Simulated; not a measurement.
Charge transition levels of the I on the Cl site in CsCl, term by term

All numbers below come from an electronic-structure code, DFT PBE, scalar-relativistic, plane waves, PAW. Run with 420 eV cutoff, 2×2×2 k-mesh, Gaussian smearing of 0.01 eV, collinear spin in charge +1, -1 alone.

Host crystal, relaxed:

```cif
data_structure
_symmetry_space_group_name_H-M 'P 1'
_symmetry_Int_Tables_number 1
_cell_length_a 4.2029
_cell_length_b 4.2029
_cell_length_c 4.2029
_cell_angle_alpha 90.000
_cell_angle_beta 90.000
_cell_angle_gamma 90.000
_cell_volume 74.24
loop_
_atom_site_label
_atom_site_type_symbol
_atom_site_fract_x
_atom_site_fract_y
_atom_site_fract_z
_atom_site_occupancy
Cs1 Cs 0.00000 0.00000 0.00000 1
Cl1 Cl 0.50000 0.50000 0.50000 1
```

The I on the Cl site was set at (0.500, 0.500, 0.500) of the host cell, in a supercell of 32 sites (1188 Å³), relaxed at fixed cell in each charge q. The host's Kohn–Sham gap is 5.02 eV and its static dielectric constant 10.2 (mean). For each charge: the supercell's free energy over the neutral one with q electrons exchanged at the valence band top, F(q) − F(0) + qE_v; the image-charge term; and the term that aligns the potential far from the defect with the host's.

Spin-orbit coupling is left out, which matters for the bands and energies of heavy elements.

| q | F(q) − F(0) + qE_v (eV) | image charge (eV) | alignment (eV) |
| --- | --- | --- | --- |
| +1 | -0.319 | 0.193 | 0.114 |
| 0 | 0.000 | 0.000 | 0.000 |
| -1 | 5.571 | 0.193 | -0.199 |

Q: Add the terms and find the levels between neighbouring charges, ε(q/q′) = [A(q′) − A(q)]/(q − q′), with and without the two corrections.

A: A(q): -0.013 eV for +1, 0.000 eV for 0, 5.564 eV for -1.
| level | corrected (eV over E_v) | uncorrected (eV) |
| --- | --- | --- |
| (+1/0) | 0.01 | 0.32 |
| (0/-1) | 5.56 | 5.57 |

As a check, a point charge in a simple cubic cell of this volume has q²αe²/(2εL) = 0.189 q² eV (e² = 14.40 eV Å, α = 2.837, L = 10.59 Å); the shape of the real cell can change it somewhat. The term grows as q², so it pushes donor levels down and acceptor levels up. The program doubts the alignment for q = +1, so levels beside it are uncertain by about that term.

Q: Which of these charges is lowest with the Fermi level at the valence band top, at mid-gap and at the conduction band bottom?

A: The line A(q) + qE_F that lies lowest gives the charge: +1 at E_F = 0.00 eV, 0 at E_F = 2.51 eV, 0 at E_F = 5.02 eV. (0/-1) falls outside this Kohn–Sham gap, so the change of charge isn't reached within it; the real gap is usually wider and may hold a localised level, while a level that comes from a carrier in the host's bands only marks the band edge and moves with it. In charge +1, -1 the cell has partly filled levels, from a carrier spread over the host's bands, a defect level that the small cell broadens into a band, or a degenerate defect level that the symmetric start can't split, so the levels beside it are doubtful. In charge -1 the extra carrier may sit in the host's bands, sampled away from their edge; a term of -0.55 eV would put the level beside it at that edge (it also undoes corrections that don't apply to a spread carrier) and isn't included above. Charges beyond those computed could lie lower near the band edges.

Q: The neutral defect forms at 1.12 eV with atoms taken from and returned to the elements. What are the formation energies at those three Fermi levels, and what share of sites would hold the defect at 1200 K with E_F at mid-gap, if the host still stood at that temperature?

A: E_f = E_f(0) + A(q) + qE_F = 1.10, 1.12, 1.12 eV. In the dilute limit the share is exp(−E_f/k_BT) = exp(−1.116/0.1034) = 2.1×10⁻⁵, leaving out degeneracy and vibrational entropy. Both elements stand at their elemental potentials, a limit that the host or competing compounds often put out of reach. The small cell and the narrow Kohn–Sham gap leave errors of tenths of an eV or more, which change the share by orders of magnitude.

Time and hardware: 7 of the runs behind this took 4.6 s to 6.4 min of wall time each (median 13 s), on 1 to 4 threads of Arm Neoverse N1 or Intel Xeon at 2.8 GHz (Skylake/Cascade Lake), where recorded. For example: PBE single point, 7.7 s on 4 threads; PBE relaxation (3 runs), 92 s to 6.4 min each on 4 threads. Launch command of the longest: `dft run input.yaml --threads 4 --pin off --max-ram 6144MiB --backend cpu --events-out ev --progress --plain --runs-dir out`. The times give a sense of scale, and aren't a controlled comparison. Some machines were shared with other jobs. The program was a development build.
